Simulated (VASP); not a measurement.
Wanted: the native input for a VASP 6.6.1 run.

* Task: single point
* Functional: PBE
* Potentials or basis: VASP PAW PBE potentials, release 64 (Si, C)
* Cutoff: 520 eV
* k mesh: 10 × 10 × 10
* Occupations: gaussian, width 0.028 eV
* Spin: no spin polarisation
* Further INCAR settings: ALGO = Fast; EDIFF = 1e-07

The structure of SiC (Moissanite 3C) lies in POSCAR:

```
SiC
1.0
    0.0000000000      2.1790000000      2.1790000000
    2.1790000000      0.0000000000      2.1790000000
    2.1790000000      2.1790000000      0.0000000000
Si C
1 1
Direct
    0.0000000000      0.0000000000      0.0000000000
    0.7500000000      0.7500000000      0.7500000000
```

One way to write it, as run:

INCAR

```
SYSTEM = SiC
PREC = Accurate
ENCUT = 520
EDIFF = 1E-7
ISMEAR = 0
SIGMA = 0.028000000000000004
LREAL = .FALSE.
LASPH = .TRUE.
NELM = 60
ALGO = Fast
ISIF = 2
LWAVE = .FALSE.
LCHARG = .TRUE.
GGA = PE
LELF = .TRUE.
LVHAR = .TRUE.
```

KPOINTS

```
regular mesh
0
G
  10 10 10
  0 0 0
```

Potentials or basis: VASP PAW PBE potentials, release 64 (Si, C).

The run is started by

```bash
$ cat potpaw_PBE.64/Si/POTCAR potpaw_PBE.64/C/POTCAR > POTCAR
$ mpirun -np 1 vasp_std > vasp.out
```

It gave:

* Pressure: 3.2 GPa
* Band gap on the k mesh: 1.36 eV, indirect (least direct gap 4.54 eV)

Wall time 6.5 s on 1 thread of Intel(R) Xeon(R) Platinum 8488C (Sapphire Rapids), with other jobs on the host, peak memory 0.13 GiB.
